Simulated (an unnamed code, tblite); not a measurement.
HBr: GFN2-xTB, run from Python

These are simulated results from tblite 0.8.0, not measurements. The cell began as a measured structure and was relaxed with r2SCAN+rVV10 in plane waves (unnamed code). All runs are without spin polarisation.

Space group Cmc2_1 (No. 36), orthorhombic; conventional cell a = 6.113 Å, b = 5.226 Å, c = 5.383 Å, 21.49 Å³ an atom. H is surrounded by 1 Br at 1.45 Å; Br is surrounded by 1 H at 1.45 Å.

tblite solves periodic systems at the zone centre alone, so the script builds a cluster of 2×2×2 conventional cells (64 atoms), which folds in a coarse mesh of k points.

run.py reads:

```python
import json
from ase import Atoms
from ase.build import make_supercell
from ase.units import Bohr, GPa, Hartree
from tblite.interface import Calculator

atoms = Atoms(['H', 'H', 'Br', 'Br'],
              cell=[[3.056278, -2.613009, -0.0], [3.056278, 2.613009, -0.0], [-0.0, -0.0, 5.382782]],
              scaled_positions=[[0.940096, 0.059904, 0.184339], [0.059904, 0.940096, 0.684339], [0.742713, 0.257287, -0.005339], [0.257287, 0.742713, 0.494661]],
              pbc=True)
cluster = make_supercell(atoms, [[2, 2, 0], [2, -2, 0], [0, 0, -2]])
calc = Calculator('GFN2-xTB', cluster.numbers, cluster.positions / Bohr, lattice=cluster.cell[:] / Bohr, periodic=cluster.pbc)
calc.set('temperature', 0.02 / Hartree)
calc.set('max-iter', 150)
res = calc.singlepoint()
levels = res.get('orbital-energies') * Hartree
nv = round(res.get('orbital-occupations').sum() / 2)
cells = len(cluster) // len(atoms)
out = {'energy_per_cell': res.get('energy') * Hartree / cells, 'homo': levels[nv - 1], 'lumo': levels[nv],
       'stress': (-res.get('virial') * Hartree / cluster.get_volume() / GPa).tolist(), 'charges': res.get('charges')[:len(atoms)].tolist(), 'electrons': 2 * nv / cells}
json.dump(out, open('results.json', 'w'))
for key, value in out.items():
    print(key, value)
```

Command: `python run.py`.

Output:

```
------------------------------------------------------------
  cycle        total energy    energy error   density error
------------------------------------------------------------
      1     -146.9570946808  -1.4719024E+02   1.8150783E-01
      2     -147.1067800820  -1.4968540E-01   1.0488979E-01
      3     -147.1586672741  -5.1887192E-02   3.8362874E-02
      4     -147.1751027552  -1.6435481E-02   2.8630252E-02
      5     -147.1878112961  -1.2708541E-02   3.7739458E-02
      6     -147.2031423376  -1.5331042E-02   3.5381728E-02
      7     -147.2698529829  -6.6710645E-02   2.5612197E-02
      8     -147.3462623776  -7.6409395E-02   1.8181714E-02
      9     -147.3370832416   9.1791360E-03   1.0741592E-02
     10     -147.3434724238  -6.3891822E-03   1.5229611E-02
     11     -147.3498450980  -6.3726742E-03   5.2820870E-03
     12     -147.3499262726  -8.1174614E-05   1.7117558E-03
     13     -147.3500441850  -1.1791242E-04   9.2347213E-04
     14     -147.3500933435  -4.9158458E-05   1.7655279E-04
     15     -147.3500936929  -3.4947365E-07   1.0610999E-04
     16     -147.3500938584  -1.6551658E-07   3.7854948E-05
     17     -147.3500938735  -1.5057765E-08   1.8819163E-05
------------------------------------------------------------

energy_per_cell -250.60001781990664
homo -12.043660690392395
lumo -6.670780356002729
stress [[-3.7456762373906747, 1.1083700726728704e-09, 4.228482821861277e-10], [1.1083700734568871e-09, -7.9967391665021825, 8.224332807923733e-06], [4.2284828267835254e-10, 8.224332808190985e-06, -5.3961986925062355]]
charges [0.24368515202814856, 0.24368519764399932, -0.24368518606341438, -0.2436851624774235]
electrons 16.0
```

The cycle table is in hartree for the whole cluster, and the lines after it are in eV (the energy for one cell). The printed stress is in GPa and positive in compression, and the pressure is its mean diagonal.

GFN2-xTB gives a gap of 5.37 eV. On the same cell, plane-wave PBE (unnamed code, 6×6×6 k points and the special points) gives a gap of 4.61 eV and r2SCAN a gap of 5.24 eV; on shared hosts these took about 8 and 18 core-seconds on the 4-atom cell. Semilocal gaps usually lie below measured ones. xTB was fitted to molecules, so gaps, charges and pressures of solids can be far off, and the gap also depends on the size of the cluster.

The pressure on this cell is -5.7 GPa (positive in compression).

xTB was fitted mostly to molecules, and a small cluster samples few k points, so gaps, pressures and kinks along a curve can be far from a solid's.

Spin-orbit coupling is left out.
